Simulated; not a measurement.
**Size of an impurity on the Zn site of ZnO: bond length against ionic radius**

Calculated with a plane-wave PAW code (scalar-relativistic, PAW set soft_2), PBEsol, not measured. One Zn atom in a supercell of 36 atoms is replaced by an element of the same valence, at the host's cell, and the atoms relax from the perfect sites. The crystal:

```
Zn O
1.0
     3.23052    0.00000    0.00000
    -1.61526    2.79771    0.00000
     0.00000    0.00000    5.21394
Zn O
2 2
Direct
  0.66667 0.33333 0.50064
  0.33333 0.66667 0.00064
  0.66667 0.33333 0.87967
  0.33333 0.66667 0.37967
```

r is the ionic radius for 6-fold coordination (Shannon 1976; Zn: 0.74 Å), d the mean distance to the 4 O around the site (1.97 Å in the host), and E the energy that the cell gains by relaxing. Runs that failed or are kept aside for tests aren't shown.

```csv
impurity,r (Å),d (Å),E (eV)
Be,0.45,1.72,1.28
Mg,0.72,?,?
Cd,0.95,2.15,1.06
Hg,1.02,2.21,1.94
Ba,1.35,2.40,6.60
```

**Question.** What bond length does the trend give for Mg, and what did the calculation find?

**Answer.** A straight line d = a + b r through the 4 complete rows: the means are r = 0.943 and d = 2.120 Å; the sum of (r − mean)² is 0.4147 and that of (r − mean)(d − mean) is 0.3183, so b = 0.77 and a = 1.40 Å. The rows lie within 0.03 Å of it. For Mg the line gives 1.95 Å; the calculation gave 1.97 Å. At the radius of Zn itself the line gives 1.96 Å, against 1.97 Å in the host. The bonds take up about 77 % of the difference in radius; the lattice around the impurity holds them back.

**Question.** Does the gain follow the square of the size difference?

**Answer.** An elastic picture has E grow as (r − r(Zn))². The best factor is 18.0 eV/Å², which follows the rows (R² = 0.98; worst Hg, 1.41 against 1.94 eV) and gives 0.01 eV for Mg; the calculation gave 0.00 eV.

Caveats: atoms kept the symmetry of the start, so a distorted state could lie lower; small supercell, so strains of neighbouring images add up.

Timing: 8 of the runs behind this (inputs of 4 to 36 atoms) needed 1.8 to 40 s of wall time each (median 25 s), on 8 threads of Arm Neoverse V1. Among them: PBEsol cell relaxation (4 atoms), 3.8 s; PBEsol single point (36 atoms), 5.2 s; PBEsol relaxation (5 runs, 36 atoms), 20 to 40 s each. Launch command: `dft run input.yaml --threads 8 --pin off --max-ram 16384MiB --backend cpu --events-out ev --progress --plain --runs-dir out`. This isn't a like-for-like benchmark. The machines were shared with other jobs. The program was a development build.
